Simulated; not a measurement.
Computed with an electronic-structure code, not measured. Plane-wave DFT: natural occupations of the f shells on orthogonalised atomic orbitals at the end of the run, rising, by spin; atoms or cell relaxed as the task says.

```
cell
1.0
     0.0000   -7.7587    0.0000
     7.7587    0.0000    0.0000
    -3.8793    3.8793    7.3685
Ce Bi Cl O
1 7 8 8
Direct
  0.6655 0.4151 0.8310
  0.1639 0.4135 0.8278
  0.6639 0.9135 0.8278
  0.1658 0.9154 0.8316
  0.5851 0.3348 0.1713
  0.0862 0.3348 0.1713
  0.5851 0.8358 0.1713
  0.0862 0.8358 0.1713
  0.8121 0.5617 0.6507
  0.3386 0.5617 0.6507
  0.8121 0.0882 0.6507
  0.3386 0.0882 0.6507
  0.4236 0.6733 0.3473
  0.9259 0.6755 0.3518
  0.4244 0.1740 0.3488
  0.9237 0.1733 0.3473
  0.5006 0.4978 0.9963
  0.9957 0.4978 0.9963
  0.4978 0.9984 0.9975
  0.9997 0.9984 0.9975
  0.2488 0.2474 0.9975
  0.7482 0.2502 0.9963
  0.2488 0.7493 0.9975
  0.7482 0.7454 0.9963
```

Starting moments (μB): Ce 1; others 0.

- cell charge: 1 e
- spin: collinear
- scf start: searched state
- lower state search: off
- functional: PBEsol
- wave cutoff: 420 eV
- k mesh: 2, 2, 2
- k shift: 0, 0, 0 mesh steps
- gaussian smearing: 0.02 eV
- task: relax atoms

Task: How are the f shells occupied at the end?

Result: 

| shell atom | shell element | shell spin | shell occupation 1 (e) | shell occupation 2 (e) | shell occupation 3 (e) | shell occupation 4 (e) | shell occupation 5 (e) | shell occupation 6 (e) | shell occupation 7 (e) |
| --- | --- | --- | --- | --- | --- | --- | --- | --- | --- |
| 1 | Ce | up | 0.04 | 0.04 | 0.07 | 0.07 | 0.08 | 0.09 | 0.1 |
| 1 | Ce | down | 0.04 | 0.04 | 0.07 | 0.07 | 0.08 | 0.09 | 0.1 |

Caveats: 4f shell without a U, which puts 4f levels too near the Fermi level; a moment set at the start was lost; occupations loosely converged; open f or d shells may hold a state above the lowest; the supercell is small; a known weakness of the program can leave open 4f or 5f shells on a higher state.

Run times: 5 timed runs behind this took 2.2 to 42 s of wall time each (median 11 s), on 8 threads of Arm Neoverse V1. Of these: PBEsol single point (24 atoms), 2.2 s; PBEsol cell relaxation (6 atoms), 11 s; PBEsol relaxation (24 atoms), 14 s; PBEsol phonon run, 42 s. Launch command: `dft run input.yaml --threads 8 --pin off --max-ram 14336MiB --backend cpu --events-out ev --progress --plain --runs-dir out`. The times give a sense of scale, and aren't a controlled comparison. The hosts were shared with other jobs. The program was a development build.
